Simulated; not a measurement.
**SrIr$_{2}$: experiment and calculation**

**What was measured.**

From “Strong-coupling superconductivity of SrIr2 and SrRh2: Phonon engineering of metallic Ir and Rh”, 2021, arxiv:2108.03692, for a powder of SrIr2 at 300 K: lattice constant a 7.7932 ± 0.0001 Å.

The results are compared with them further down.

Level of theory: DFT PBE, scalar-relativistic, plane waves, PAW.

Settings: cutoff 420 eV, Γ-centred mesh 8×8×8 on the computed 6-atom cell, Gaussian smearing of 0.10 eV; no spin polarisation.

Relaxed structure, symmetry kept:

```
CELL_PARAMETERS angstrom
0.00000 3.87271 3.87271
3.87271 0.00000 3.87271
3.87271 3.87271 0.00000
ATOMIC_POSITIONS crystal
Sr 0.50000 0.50000 0.50000
Sr 0.75000 0.75000 0.75000
Ir 0.12500 0.12500 0.12500
Ir 0.62500 0.12500 0.12500
Ir 0.12500 0.12500 0.62500
Ir 0.12500 0.62500 0.12500
```

| Item | Value |
| --- | --- |
| Space group | Fd-3m (No. 227) |
| Volume per atom | 19.36 Å³ |
| Formation energy from the elements' standard states (uncorrected) | -0.255 eV/atom |
| Kohn–Sham band gap | none (metal) |
| Density of states at the Fermi level | 7.79 states/eV per cell |
| Löwdin character within 0.5 eV of the Fermi level | Ir 5d 92 %, unprojected 5 % |
| Bulk modulus | 148 GPa |
| Its pressure derivative | 4.8 |
| Bader charges (e) | Sr (2 in the cell) 1.28, Ir (4 in the cell) -0.64 |

Spin-orbit coupling is left out, which matters for the bands of heavy elements.

Against the measured lattice constant a of SrIr2, 7.7932 Å (300 K; powder; the paper above), the calculated 7.745 Å is off by -0.6 %. The calculation is for 0 K without zero-point motion.

Run times: 11 of the runs behind this needed 2.9 to 85 s of wall time each (median 9.6 s), on 1 to 2 threads (processor not recorded). Among them: PBE single point (8 runs), 6.8 to 85 s each on one thread; PBE cell relaxation, 52 s on one thread. The times give a sense of scale, and aren't a controlled comparison. The program was a development build.
